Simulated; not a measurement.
**HfSiSe: a short molecular-dynamics run**

A trajectory of HfSiSe, a database structure with 6 atoms that was not relaxed first: 40 steps of 1 fs at constant energy, with velocities drawn for 600 K.

All numbers below are computed with an electronic-structure code (DFT PBE, plane waves, PAW, scalar-relativistic, no spin polarisation).

## Step 1: The system as given

The cell holds 6 atoms (Hf2Se2Si2): a = 3.675 Å, b = 3.675 Å, c = 8.424 Å, α = 90.00°, β = 90.00°, γ = 90.00°.

Coordinates:

```
Hf Si Se
1.0
     3.67539    0.00000    0.00000
     0.00000    3.67539    0.00000
     0.00000    0.00000    8.42404
Hf Si Se
2 2 2
Direct
  0.00000 0.50000 0.25900
  0.50000 0.00000 0.74100
  0.00000 0.00000 0.00000
  0.50000 0.50000 0.00000
  0.00000 0.50000 0.61500
  0.50000 0.00000 0.38500
```

## Step 2: Molecular dynamics

input.yaml

```yaml
crystal:
  lattice:
    - [3.675394, 0.0, 0.0]
    - [0.0, 3.675394, 0.0]
    - [0.0, 0.0, 8.424043]
  atoms:
    - { symbol: Hf, position: [0.0, 0.5, 0.259] }
    - { symbol: Hf, position: [0.5, 0.0, 0.741] }
    - { symbol: Si, position: [0.0, 0.0, 0.0] }
    - { symbol: Si, position: [0.5, 0.5, 0.0] }
    - { symbol: Se, position: [0.0, 0.5, 0.615] }
    - { symbol: Se, position: [0.5, 0.0, 0.385] }
kpoints:
  mp_grid: { grid: [4, 4, 2] }
magnetization:
  spin_polarized: false
scf:
  occupations: { method: gaussian, width: 0.1 }
hamiltonian:
  pseudopotentials: { kind: paw }
  xc: pbe
basis:
  ecutwfc: 420
md:
  timestep: 1.0
  n_steps: 40
  ensemble: nve
  temperature: 600.0
  initial_velocities: maxwell_boltzmann
  seed: 65375
```

Command:

```sh
$ dft run input.yaml --threads 2 --pin off --max-ram 2560MiB --backend cpu --events-out ev --progress --plain --runs-dir out
```

Output:

```text
Warning: md: disabling space-group detection — thermal motion breaks the input geometry's symmetry, so no spatial operation reduces the k-mesh or symmetrises the density; time reversal is kept, so that k and −k are solved as one point where they differ and the mesh holds both, and exact exchange and, on two spinor components, a DFT+U term hold to it where the run has them: on two components no moment then forms, and a state that bears one, which a typed moment (crystal.atoms[].spin; refused beside efield: under a hybrid functional) reaches, can lie lower, under hf by electronvolts; crystal.symmetry.detect: false (a key that needs symmetry detection or time reversal refuses this as the deck is read) with time_reversal: false beside it drops time reversal too
Warning: RAYON_NUM_THREADS=2 ignored (pool sized by the plan → 2); use --threads N
Engine: dft, aarch64-unknown-linux-gnu
Pseudopotentials: kind: paw
Pseudopotential: Hf, paw, valence charge 26, recommended cutoff 420 eV (normal), Hf.paw
Pseudopotential: Si, paw, valence charge 4, recommended cutoff 420 eV (normal), Si.paw
Pseudopotential: Se, paw, valence charge 16, recommended cutoff 420 eV (normal), Se.paw
Functional definition: PBE
  parameter kappa = 0.804
  parameter beta = 0.06672455060314922
  exchange = pbe_x(kappa = kappa, mu = beta*pi^2/3)
  correlation = pbe_c(beta = beta)
Crystal: 6 atoms, lattice volume = 113.796 Å³
Basis set: ecut = 420 eV, 2237 PW (Γ), exchange–correlation on 50×50×120 points (8 copies of the dense FFT grid, shifted against one another)
Bands: 56, of which v1, the nominal top of the filled ones, is band 46 counted from 1 (45 counted from 0)
Symmetry: 1 space group operations
k-points: 20 of 32 (time reversal used)
Non-local potential: Hf, projectors of the file, l = 0: 3, l = 1: 2, l = 2: 2, l = 3: 3
Non-local potential: Si, projectors of the file, l = 0: 2, l = 1: 2, l = 2: 2
Non-local potential: Se, projectors of the file, l = 0: 2, l = 1: 2, l = 2: 3, l = 3: 1
PAW form: soft (Blöchl's): semilocal exchange-correlation on the pseudo side does not see the compensation charge
PAW one-centre angular grid: Hf, 590 points (default); XC on 64 Gauss nodes
PAW one-centre angular grid: Si, 110 points (default); XC on 64 Gauss nodes
PAW one-centre angular grid: Se, 590 points (default); XC on 64 Gauss nodes
Initial density: superposition of atomic densities (neutral atoms: chi_scale 0, normalization atom), corrected by the library's trained network
Initial wavefunctions: pseudopotential atomic-orbital guess
Functional: x = pbe(κ = 0.804, μ = 0.2195149727645171), c = pbe(β = 0.06672455060314922)
SCF iter   1: F=—  HF=-43658.281275 eV  |F-HF|=—  |Δ(HF+E_count)|=         —  Δρ=3.88e-3  dr2=1.76e-2  ethr=1.77e-3  ⟨swp⟩=5.8  Hψ=3807  notcnv=0
preconditioner: auto → Resta (q_TF=auto, 2.633 Å⁻¹)  ε∞=5.8  [insulator: Δε(μ)=0.226 eV  Ē_g=11.909 eV  σ=0.100 eV  W_gap=0.87  n_scr=38 (ndim 8)  ℏωp=26.0 eV  f_vac=0.000  D(μ)=0.38/eV (n_scr^D=2)  ε∞_Penn≈5.8]
SCF iter   2: F=—  HF=-43658.283491 eV  |F-HF|=—  |Δ(HF+E_count)|=   2.22e-3  Δρ=2.32e-3  dr2=6.80e-3  ethr=1.92e-5  ⟨swp⟩=1.9  Hψ=1395  notcnv=0
SCF iter   3: F=—  HF=-43658.284310 eV  |F-HF|=—  |Δ(HF+E_count)|=   8.19e-4  Δρ=2.69e-4  dr2=2.27e-4  ethr=7.39e-6  ⟨swp⟩=2.0  Hψ=1475  notcnv=0
SCF iter   4: F=—  HF=-43658.284270 eV  |F-HF|=—  |Δ(HF+E_count)|=   3.95e-5  Δρ=1.66e-4  dr2=3.02e-5  ethr=2.47e-7  ⟨swp⟩=2.0  Hψ=1940  notcnv=0
SCF iter   5: F=—  HF=-43658.284223 eV  |F-HF|=—  |Δ(HF+E_count)|=   4.66e-5  Δρ=5.48e-5  dr2=4.54e-6  ethr=3.28e-8  ⟨swp⟩=2.0  Hψ=1747  notcnv=0
SCF iter   6: F=—  HF=-43658.284223 eV  |F-HF|=—  |Δ(HF+E_count)|=   5.64e-7  Δρ=2.10e-5  dr2=8.75e-7  ethr=4.94e-9  ⟨swp⟩=2.0  Hψ=1963  notcnv=0
SCF iter   7: F=—  HF=-43658.284223 eV  |F-HF|=—  |Δ(HF+E_count)|=   3.64e-8  Δρ=7.77e-6  dr2=1.26e-7  ethr=9.51e-10  ⟨swp⟩=2.0  Hψ=1922  notcnv=0
SCF iter   8: F=—  HF=-43658.284223 eV  |F-HF|=—  |Δ(HF+E_count)|=  4.07e-10  Δρ=2.51e-6  dr2=7.18e-9  ethr=1.37e-10  ⟨swp⟩=2.0  Hψ=1923  notcnv=0
SCF iter   9: F=-43658.284223 eV  HF=-43658.284223 eV  |F-HF|=6.55e-11  |Δ(HF+E_count)|=   2.93e-9  Δρ=6.23e-7  dr2=6.04e-10  ethr=6.52e-12  ⟨swp⟩=4.3  Hψ=4076  notcnv=0
SCF 1 converged in 9 iterations: F = -43658.284223 eV  dr2 = 6.04e-10
md step     0: t =     0.00 fs  T =   600.0 K  F+E_penalty+E_count = -43658.28422292 eV  E_kin = 0.387780 eV  conserved = -43657.89644292 eV  (9 SCF iters)
[... 11 lines left out ...]
md step     1: t =     1.00 fs  T =   596.5 K  F+E_penalty+E_count = -43658.28199314 eV  E_kin = 0.385546 eV  conserved = -43657.89644676 eV  (6 SCF iters)
[... 9 lines left out ...]
md step     2: t =     2.00 fs  T =   591.1 K  F+E_penalty+E_count = -43658.27849291 eV  E_kin = 0.382046 eV  conserved = -43657.89644673 eV  (6 SCF iters)
[... 1 line left out ...]
md step     3: t =     3.00 fs  T =   583.8 K  F+E_penalty+E_count = -43658.27372674 eV  E_kin = 0.377283 eV  conserved = -43657.89644387 eV  (6 SCF iters)
md step     4: t =     4.00 fs  T =   574.5 K  F+E_penalty+E_count = -43658.26773530 eV  E_kin = 0.371295 eV  conserved = -43657.89644034 eV  (8 SCF iters)
md step     5: t =     5.00 fs  T =   563.4 K  F+E_penalty+E_count = -43658.26057195 eV  E_kin = 0.364135 eV  conserved = -43657.89643658 eV  (3 SCF iters)
md step     6: t =     6.00 fs  T =   550.6 K  F+E_penalty+E_count = -43658.25229496 eV  E_kin = 0.355862 eV  conserved = -43657.89643272 eV  (4 SCF iters)
md step     7: t =     7.00 fs  T =   536.2 K  F+E_penalty+E_count = -43658.24296591 eV  E_kin = 0.346537 eV  conserved = -43657.89642884 eV  (3 SCF iters)
md step     8: t =     8.00 fs  T =   520.2 K  F+E_penalty+E_count = -43658.23265003 eV  E_kin = 0.336225 eV  conserved = -43657.89642485 eV  (2 SCF iters)
md step     9: t =     9.00 fs  T =   502.9 K  F+E_penalty+E_count = -43658.22141758 eV  E_kin = 0.324997 eV  conserved = -43657.89642053 eV  (3 SCF iters)
md step    10: t =    10.00 fs  T =   484.2 K  F+E_penalty+E_count = -43658.20934593 eV  E_kin = 0.312930 eV  conserved = -43657.89641567 eV  (8 SCF iters)
md step    11: t =    11.00 fs  T =   464.4 K  F+E_penalty+E_count = -43658.19652170 eV  E_kin = 0.300112 eV  conserved = -43657.89641011 eV  (2 SCF iters)
md step    12: t =    12.00 fs  T =   443.5 K  F+E_penalty+E_count = -43658.18304234 eV  E_kin = 0.286639 eV  conserved = -43657.89640370 eV  (3 SCF iters)
md step    13: t =    13.00 fs  T =   421.8 K  F+E_penalty+E_count = -43658.16901706 eV  E_kin = 0.272621 eV  conserved = -43657.89639646 eV  (3 SCF iters)
md step    14: t =    14.00 fs  T =   399.5 K  F+E_penalty+E_count = -43658.15456659 eV  E_kin = 0.258178 eV  conserved = -43657.89638860 eV  (3 SCF iters)
md step    15: t =    15.00 fs  T =   376.7 K  F+E_penalty+E_count = -43658.13982193 eV  E_kin = 0.243442 eV  conserved = -43657.89638022 eV  (2 SCF iters)
md step    16: t =    16.00 fs  T =   353.6 K  F+E_penalty+E_count = -43658.12492249 eV  E_kin = 0.228551 eV  conserved = -43657.89637135 eV  (3 SCF iters)
md step    17: t =    17.00 fs  T =   330.6 K  F+E_penalty+E_count = -43658.11001369 eV  E_kin = 0.213652 eV  conserved = -43657.89636213 eV  (2 SCF iters)
md step    18: t =    18.00 fs  T =   307.7 K  F+E_penalty+E_count = -43658.09524459 eV  E_kin = 0.198892 eV  conserved = -43657.89635282 eV  (3 SCF iters)
md step    19: t =    19.00 fs  T =   285.4 K  F+E_penalty+E_count = -43658.08076544 eV  E_kin = 0.184422 eV  conserved = -43657.89634364 eV  (2 SCF iters)
md step    20: t =    20.00 fs  T =   263.6 K  F+E_penalty+E_count = -43658.06672523 eV  E_kin = 0.170391 eV  conserved = -43657.89633469 eV  (8 SCF iters)
md step    21: t =    21.00 fs  T =   242.8 K  F+E_penalty+E_count = -43658.05326941 eV  E_kin = 0.156943 eV  conserved = -43657.89632606 eV  (3 SCF iters)
md step    22: t =    22.00 fs  T =   223.1 K  F+E_penalty+E_count = -43658.04053749 eV  E_kin = 0.144220 eV  conserved = -43657.89631787 eV  (2 SCF iters)
md step    23: t =    23.00 fs  T =   204.8 K  F+E_penalty+E_count = -43658.02866086 eV  E_kin = 0.132351 eV  conserved = -43657.89631029 eV  (3 SCF iters)
md step    24: t =    24.00 fs  T =   187.9 K  F+E_penalty+E_count = -43658.01776057 eV  E_kin = 0.121457 eV  conserved = -43657.89630348 eV  (2 SCF iters)
md step    25: t =    25.00 fs  T =   172.7 K  F+E_penalty+E_count = -43658.00794531 eV  E_kin = 0.111648 eV  conserved = -43657.89629758 eV  (3 SCF iters)
md step    26: t =    26.00 fs  T =   159.4 K  F+E_penalty+E_count = -43657.99930953 eV  E_kin = 0.103017 eV  conserved = -43657.89629271 eV  (2 SCF iters)
md step    27: t =    27.00 fs  T =   148.0 K  F+E_penalty+E_count = -43657.99193188 eV  E_kin = 0.095643 eV  conserved = -43657.89628891 eV  (2 SCF iters)
md step    28: t =    28.00 fs  T =   138.6 K  F+E_penalty+E_count = -43657.98587386 eV  E_kin = 0.089588 eV  conserved = -43657.89628626 eV  (2 SCF iters)
md step    29: t =    29.00 fs  T =   131.4 K  F+E_penalty+E_count = -43657.98117895 eV  E_kin = 0.084894 eV  conserved = -43657.89628479 eV  (2 SCF iters)
md step    30: t =    30.00 fs  T =   126.2 K  F+E_penalty+E_count = -43657.97787208 eV  E_kin = 0.081588 eV  conserved = -43657.89628444 eV  (7 SCF iters)
md step    31: t =    31.00 fs  T =   123.3 K  F+E_penalty+E_count = -43657.97595953 eV  E_kin = 0.079674 eV  conserved = -43657.89628520 eV  (3 SCF iters)
md step    32: t =    32.00 fs  T =   122.5 K  F+E_penalty+E_count = -43657.97542936 eV  E_kin = 0.079142 eV  conserved = -43657.89628705 eV  (2 SCF iters)
md step    33: t =    33.00 fs  T =   123.7 K  F+E_penalty+E_count = -43657.97625218 eV  E_kin = 0.079962 eV  conserved = -43657.89628990 eV  (3 SCF iters)
md step    34: t =    34.00 fs  T =   127.0 K  F+E_penalty+E_count = -43657.97838231 eV  E_kin = 0.082089 eV  conserved = -43657.89629364 eV  (3 SCF iters)
md step    35: t =    35.00 fs  T =   132.2 K  F+E_penalty+E_count = -43657.98175937 eV  E_kin = 0.085461 eV  conserved = -43657.89629816 eV  (2 SCF iters)
md step    36: t =    36.00 fs  T =   139.3 K  F+E_penalty+E_count = -43657.98631001 eV  E_kin = 0.090007 eV  conserved = -43657.89630335 eV  (3 SCF iters)
md step    37: t =    37.00 fs  T =   148.0 K  F+E_penalty+E_count = -43657.99194986 eV  E_kin = 0.095641 eV  conserved = -43657.89630910 eV  (2 SCF iters)
md step    38: t =    38.00 fs  T =   158.2 K  F+E_penalty+E_count = -43657.99858556 eV  E_kin = 0.102270 eV  conserved = -43657.89631522 eV  (2 SCF iters)
md step    39: t =    39.00 fs  T =   169.9 K  F+E_penalty+E_count = -43658.00611665 eV  E_kin = 0.109795 eV  conserved = -43657.89632164 eV  (3 SCF iters)
[... 10 lines left out ...]
md step    40: t =    40.00 fs  T =   182.7 K  F+E_penalty+E_count = -43658.01443731 eV  E_kin = 0.118109 eV  conserved = -43657.89632825 eV  (7 SCF iters)
SCF converged after 7 iterations
Free energy (F): -43658.014437 eV
Harris-Foulkes:  -43658.014437 eV  (|F-HF|=4.44e-9)
Internal energy: -43658.006319 eV  (E = F + TS)
E sigma→0 (E₀):  -43658.010378 eV
Entropy (-TS):   -0.008118 eV (-1.353 meV/atom)
Fermi energy:    14.878120 eV
--- Per-component energies (eV) ---
  E_band       = -743.205867
  E_kinetic    = 1162.252496
  E_local      = -18004.772678  (includes V_loc(G=0)·N_el)
  E_nonlocal   = -3630.801041
  E_hartree    = 8632.991514
  E_xc         = -919.668107
  E_vxc        = -823.933447  (∫ρ·V_xc dr)
  E_paw        = -18699.303142  (= ΣΔE_a)
  E_vpaw       = 3288.065837  (= ΣTr[D̂ρ^β])
  E_aug_tail   = -0.001172  (compensation charges beyond the density's cutoff)
  E_ewald      = -12198.704189
  E_smearing   = -0.008118  (= −TS)
  E_closure    = 0.000000  (closes the sum)
  Σ components = -43658.014437   (vs F -43658.014437, Δ=0.00e0)
--- Forces (eV/Å), atoms counted from 1 ---
  atom   1  Hf    -0.39906886    -0.23005852    -0.47329331
  atom   2  Hf     0.73794535     0.16989910     0.88697264
  atom   3  Si    -1.01918192     0.65108875    -0.35861567
  atom   4  Si     0.90079946     0.18297511     0.41816995
  atom   5  Se    -0.45731216    -0.88507877    -0.02450477
  atom   6  Se     0.23681746     0.11117259    -0.44867545
  max |Σ_I F_I| component: 5.34e-5 eV/Å
--- MD trajectory: 40 steps, t = 0.0 → 40.0 fs ---
  final state: T = 182.7 K   F+E_penalty+E_count = -43658.01443731 eV   E_kin = 0.118109 eV
  conserved energy: peak-to-peak 1.623e-4 eV (2.705e-5 eV/atom) over 40.0 fs
```

Wall time 2.2 min (2 threads of an Arm CPU, shared host); peak memory 0.48 GiB.

## Step 3: Frames and traces

One step in 2; energies are changes from step 0; msd is the mean square displacement from the start, the centre of mass held:

```csv
time (fs),T (K),potential energy change (meV/atom),total energy change (meV/atom),msd Si (Å²),msd Se (Å²),msd Hf (Å²)
0.0,600,0.0,0.00,0.000,0.000,0.000
2.0,591,1.0,0.00,0.000,0.000,0.000
4.0,574,2.7,0.00,0.001,0.000,0.000
6.0,551,5.3,0.00,0.003,0.000,0.000
8.0,520,8.6,0.00,0.005,0.001,0.000
10.0,484,12.5,0.00,0.008,0.001,0.000
12.0,444,16.9,0.01,0.011,0.001,0.000
14.0,399,21.6,0.01,0.014,0.002,0.001
16.0,354,26.6,0.01,0.018,0.002,0.001
18.0,308,31.5,0.02,0.022,0.003,0.001
20.0,264,36.2,0.02,0.025,0.003,0.001
22.0,223,40.6,0.02,0.028,0.004,0.001
24.0,188,44.4,0.02,0.031,0.004,0.001
26.0,159,47.5,0.02,0.034,0.005,0.002
28.0,139,49.7,0.03,0.035,0.005,0.002
30.0,126,51.1,0.03,0.037,0.006,0.002
32.0,122,51.5,0.03,0.037,0.006,0.002
34.0,127,51.0,0.02,0.037,0.007,0.002
36.0,139,49.7,0.02,0.037,0.007,0.003
38.0,158,47.6,0.02,0.036,0.008,0.003
40.0,183,45.0,0.02,0.035,0.008,0.003
```

time (fs), T (K) and a bar:
```
      0.0        600 ##############################
      2.0        591 #############################
      3.0        584 #############################
      5.0        563 ############################
      7.0        536 ##########################
      9.0        503 ########################
     10.0        484 #######################
     12.0        444 ####################
     14.0        399 #################
     16.0        354 ##############
     17.0        331 #############
     19.0        285 ##########
     21.0        243 ########
     23.0        205 #####
     24.0        188 ####
     26.0        159 ##
     28.0        139 #
     30.0        126 
     31.0        123 
     33.0        124 
     35.0        132 #
     37.0        148 ##
     38.0        158 ##
     40.0        183 ####
```

## Step 4: Frames from the trajectory

Positions (Å) and forces (eV/Å):

```xyz
6
Lattice="3.675 0.000 0.000 0.000 3.675 0.000 0.000 0.000 8.424" Properties=species:S:1:pos:R:3:forces:R:3 pbc="T T T" time_fs=5.0 T=563 dE=0.0237
Hf    0.006    1.836    2.184   -0.093   -0.066   -0.612
Hf    1.829    0.001    6.236    0.148    0.032    0.681
Si    0.039   -0.033    0.014   -0.284    0.145   -0.138
Si    1.806    1.824   -0.015    0.258   -0.009    0.141
Se    0.004    1.857    5.183   -0.083   -0.139    0.409
Se    1.836    0.000    3.250    0.055    0.038   -0.480
6
Lattice="3.675 0.000 0.000 0.000 3.675 0.000 0.000 0.000 8.424" Properties=species:S:1:pos:R:3:forces:R:3 pbc="T T T" time_fs=10.0 T=484 dE=0.0749
Hf    0.013    1.834    2.185   -0.168   -0.129   -0.609
Hf    1.820    0.002    6.231    0.275    0.062    0.749
Si    0.076   -0.065    0.026   -0.555    0.298   -0.266
Si    1.777    1.810   -0.028    0.508   -0.023    0.271
Se    0.008    1.876    5.186   -0.164   -0.279    0.341
Se    1.835    0.000    3.255    0.104    0.072   -0.486
6
Lattice="3.675 0.000 0.000 0.000 3.675 0.000 0.000 0.000 8.424" Properties=species:S:1:pos:R:3:forces:R:3 pbc="T T T" time_fs=15.0 T=377 dE=0.1444
Hf    0.019    1.832    2.186   -0.235   -0.180   -0.589
Hf    1.812    0.003    6.227    0.390    0.085    0.799
Si    0.108   -0.094    0.036   -0.825    0.448   -0.359
Si    1.751    1.796   -0.039    0.763   -0.037    0.367
Se    0.012    1.894    5.191   -0.243   -0.414    0.275
Se    1.834    0.000    3.259    0.150    0.099   -0.494
6
Lattice="3.675 0.000 0.000 0.000 3.675 0.000 0.000 0.000 8.424" Properties=species:S:1:pos:R:3:forces:R:3 pbc="T T T" time_fs=20.0 T=264 dE=0.2175
Hf    0.025    1.829    2.186   -0.291   -0.219   -0.560
Hf    1.804    0.004    6.225    0.489    0.105    0.834
Si    0.133   -0.120    0.043   -1.053    0.583   -0.414
Si    1.733    1.782   -0.047    0.981   -0.047    0.428
Se    0.015    1.911    5.196   -0.315   -0.539    0.212
Se    1.834    0.000    3.261    0.189    0.117   -0.500
6
Lattice="3.675 0.000 0.000 0.000 3.675 0.000 0.000 0.000 8.424" Properties=species:S:1:pos:R:3:forces:R:3 pbc="T T T" time_fs=25.0 T=173 dE=0.2763
Hf    0.030    1.826    2.185   -0.335   -0.243   -0.529
Hf    1.797    0.005    6.223    0.571    0.124    0.859
Si    0.148   -0.140    0.046   -1.199    0.684   -0.440
Si    1.723    1.767   -0.051    1.120   -0.039    0.461
Se    0.017    1.926    5.202   -0.376   -0.651    0.149
Se    1.834    0.001    3.262    0.219    0.126   -0.500
6
Lattice="3.675 0.000 0.000 0.000 3.675 0.000 0.000 0.000 8.424" Properties=species:S:1:pos:R:3:forces:R:3 pbc="T T T" time_fs=30.0 T=126 dE=0.3064
Hf    0.035    1.823    2.183   -0.369   -0.254   -0.504
Hf    1.791    0.007    6.222    0.641    0.141    0.876
Si    0.154   -0.155    0.046   -1.239    0.727   -0.439
Si    1.722    1.752   -0.052    1.151    0.006    0.472
Se    0.017    1.939    5.208   -0.421   -0.749    0.086
Se    1.835    0.002    3.261    0.237    0.129   -0.491
6
Lattice="3.675 0.000 0.000 0.000 3.675 0.000 0.000 0.000 8.424" Properties=species:S:1:pos:R:3:forces:R:3 pbc="T T T" time_fs=35.0 T=132 dE=0.3025
Hf    0.039    1.820    2.180   -0.390   -0.249   -0.486
Hf    1.785    0.008    6.223    0.697    0.157    0.885
Si    0.149   -0.164    0.042   -1.173    0.709   -0.412
Si    1.731    1.737   -0.048    1.072    0.088    0.459
Se    0.017    1.950    5.215   -0.449   -0.829    0.026
Se    1.836    0.003    3.258    0.243    0.124   -0.472
6
Lattice="3.675 0.000 0.000 0.000 3.675 0.000 0.000 0.000 8.424" Properties=species:S:1:pos:R:3:forces:R:3 pbc="T T T" time_fs=40.0 T=183 dE=0.2698
Hf    0.043    1.816    2.177   -0.399   -0.230   -0.473
Hf    1.780    0.010    6.225    0.738    0.170    0.887
Si    0.134   -0.166    0.035   -1.019    0.651   -0.359
Si    1.749    1.723   -0.041    0.901    0.183    0.418
Se    0.015    1.958    5.221   -0.457   -0.885   -0.025
Se    1.838    0.005    3.255    0.237    0.111   -0.449
```

## Step 5: Outcome

```
                             quantity                            value
                               length                 40 steps of 1 fs
     temperature, first and last step                    600 and 183 K
             temperature, second half    mean 163 K, from 122 to 264 K
        potential energy, second half      +47 meV/atom from the start
   largest change of the total energy                    0.03 meV/atom
mean square displacement, second half  Si 0.034, Se 0.006, Hf 0.002 Å²
```

**Reading.** The temperature starts at 600 K and averages 163 K in the second half, where it ranges from 122 to 264 K. The total energy strays from its start by at most 0.03 meV/atom, under 0.1 % of the mean kinetic energy, which is good for a step of 1 fs. The farthest move is 0.23 Å, and the typical spacing of atoms 2.8 Å: no atom has changed site so far. 40 fs on 6 atoms is far too short and small for converged averages.
